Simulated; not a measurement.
# Varying the input for CsCdF3

All trials start from this input:

```yaml
crystal:
  lattice:
    - [4.48681068, 0.0, 0.0]
    - [0.0, 4.48681068, 0.0]
    - [0.0, 0.0, 4.48681068]
  atoms:
    - { symbol: Cs, position: [0.0, 0.0, 0.0] }
    - { symbol: Cd, position: [0.5, 0.5, 0.5] }
    - { symbol: F, position: [0.0, 0.5, 0.5] }
    - { symbol: F, position: [0.5, 0.0, 0.5] }
    - { symbol: F, position: [0.5, 0.5, 0.0] }
basis:
  ecutwfc: 420
kpoints:
  mp_grid: { grid: [4, 4, 4] }
hamiltonian:
  xc: pbe
scf:
  occupations: { method: gaussian, width: 0.1 }
output:
  forces: true
  stress: true
  eigenvalues: true
```

Command:

```bash
dft run input.yaml --threads 1 --pin off --max-ram 1331MiB --backend cpu --events-out ev --progress --plain --runs-dir out
```

The run converges in 6 SCF iterations on 10 irreducible k-points: pressure 2.64 GPa, gap on the sampled k-points 3.37 eV.

The inputs are trials, many of them unsound on purpose. Their numbers show the effect of the settings and aren't properties of the material. Each trial's input is given as a difference from the reference's; energies are extrapolated to zero smearing where there is one, and pressure is positive in compression.

Trial 1:

```diff
 hamiltonian:
-  xc: pbe
+  xc: revpbe
 scf:
-  occupations: { method: gaussian, width: 0.1 }
+  occupations: { method: tetrahedron }
```

The run converges in 7 SCF iterations on 10 irreducible k-points: pressure 5.25 GPa, gap on the sampled k-points 3.52 eV. It warns that the printed bands weren't solved further after the SCF; that forces and stress under tetrahedra may miss the energy's slope.

Trial 2:

```diff
 basis:
+  ecutrho_ratio: 2
 hamiltonian:
-  xc: pbe
+  xc: pw92
 scf:
+  max_iter: 97
```

The run converges in 7 SCF iterations on 10 irreducible k-points: pressure -4.20 GPa, gap on the sampled k-points 3.06 eV. It warns that the density cutoff lies under the recommended one.

Trial 3:

```diff
 hamiltonian:
+  functional: pbe
 scf:
+  convergence: { dr2_threshold: "1e-8 eV" }
+  max_iter: 60
 output:
+  populations: true
```

The program refuses the input:

```text
Error: YAML parse error: error: line 18 column 3: unknown field `functional`, expected one of xc, dispersion, noncollinear_xc, pseudopotentials, hubbard, deformation_potential_offset, integrals
```

Next try, without the unknown key:

```diff
 hamiltonian:
-  functional: pbe
```

The run converges in 7 SCF iterations on 10 irreducible k-points: the reference's energy to 0.01 meV per atom, pressure 2.64 GPa, gap on the sampled k-points 3.37 eV. It warns that the SCF threshold is loose for the stress.

Trial 4:

```diff
 basis:
+  ecutrho_ratio: 3
 scf:
+  max_iter: 300
```

The run converges in 6 SCF iterations on 10 irreducible k-points: energy 0.13 meV per atom above the reference, pressure 2.63 GPa, gap on the sampled k-points 3.37 eV. It warns that the density cutoff lies under the recommended one.

Trial 5:

```diff
 basis:
-  ecutwfc: 420
+  ecutwfc: 390
 scf:
-  occupations: { method: gaussian, width: 0.1 }
+  occupations: { method: fixed }
+  mixing: { preconditioner: kerker, globalisation: backtrack }
+  initial_density: { chi_scale: 0, normalization: atom }
+  max_iter: 88
```

The run converges in 10 SCF iterations on 10 irreducible k-points: energy 10.6 meV per atom above the reference, pressure 2.63 GPa, gap on the sampled k-points 3.37 eV. It warns that the cutoff lies under the recommended one, 420 eV for these potentials.

Trial 6:

```diff
 kpoints:
-  mp_grid: { grid: [4, 4, 4] }
+  mp_grid: { grid: [2, 2, 2] }
 hamiltonian:
-  xc: pbe
+  xc: pw92
+md:
+  timestep: 2.0
+  n_steps: 3
+  ensemble: nvt_langevin
+  temperature: 100
+  initial_velocities: maxwell_boltzmann
+  seed: 22
```

The trajectory runs its 3 steps, with temperatures 80, 83, 88, 86 K; at its end: pressure -4.46 GPa, largest force 0.110 eV/Å, gap on the sampled k-points 3.07 eV. It warns that the SCF threshold is loose for the stress.

Time and hardware: 7 of the runs behind this (inputs of 5 atoms) took 4.7 to 17 s of wall time each (median 5.5 s), on one thread (processor not recorded). Among them: revPBE single point, 4.9 s; PBE single point (4 runs), 4.7 to 7.5 s each. The times give a sense of scale, and aren't a controlled comparison. The program was a development build.
